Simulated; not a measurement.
The system is SnAu (Yuanjiangite).

```xyz
4
Lattice="4.3140 0.0000 0.0000 -2.1570 3.7360 0.0000 0.0000 0.0000 5.5120" Properties=species:S:1:pos:R:3 pbc="T T T"
Au    0.0000    0.0000    2.7560
Au    0.0000    0.0000    0.0000
Sn    2.1570    1.2453    4.1340
Sn    0.0000    2.4907    1.3780
```

* Program: an electronic-structure code
* Task: single point
* Functional: PBE
* Potentials or basis: built-in PAW
* Cutoff: 420 eV (not typed: the program's choice for these potentials)
* k mesh: 7 × 7 × 5
* Occupations: fermi-dirac, width 0.05 eV
* Spin: no spin polarisation

On this cell: pressure 6.6 GPa; largest force under 0.003 eV/Å; band gap on the k mesh none (metal or under the smearing width).

The same run follows on a disturbed copy (atoms moved at random, drawn with an rms of 0.05 Å):

```
Au Sn
1.0
     4.31400    0.00000    0.00000
    -2.15700    3.73603    0.00000
     0.00000    0.00000    5.51200
Au Sn
2 2
Direct
  0.99946 0.00419 0.50192
  0.00633 0.00263 0.99302
  0.65308 0.32338 0.74895
  0.33270 0.66819 0.25574
```

Q: What does the disturbed cell give?

A: The energy (extrapolated to zero smearing) moves by +8.0 meV/atom; pressure 6.8 GPa; largest force 0.691 eV/Å; band gap on the k mesh none (metal or under the smearing width).

Forces on the atoms (eV/Å):
```
Au  -0.123 -0.168 -0.495
Au  -0.211 -0.165  0.637
Sn   0.293  0.306  0.038
Sn   0.041  0.027 -0.180
```

Stress tensor (GPa, compression positive):
```
 6.75  0.46 -0.03
 0.46  5.68 -0.04
-0.03 -0.04  8.00
```

Of two timed runs behind this (PBE single point; inputs of 4 atoms), the shorter needed 4.6 s of wall time and the longer 39 s, on one thread of Intel Xeon at 2.3 GHz. Launch command: `dft run input.yaml --threads 1 --pin off --max-ram 3584MiB --backend cpu --events-out ev --progress --plain --runs-dir out`. The hosts were shared, and the program was a development build.
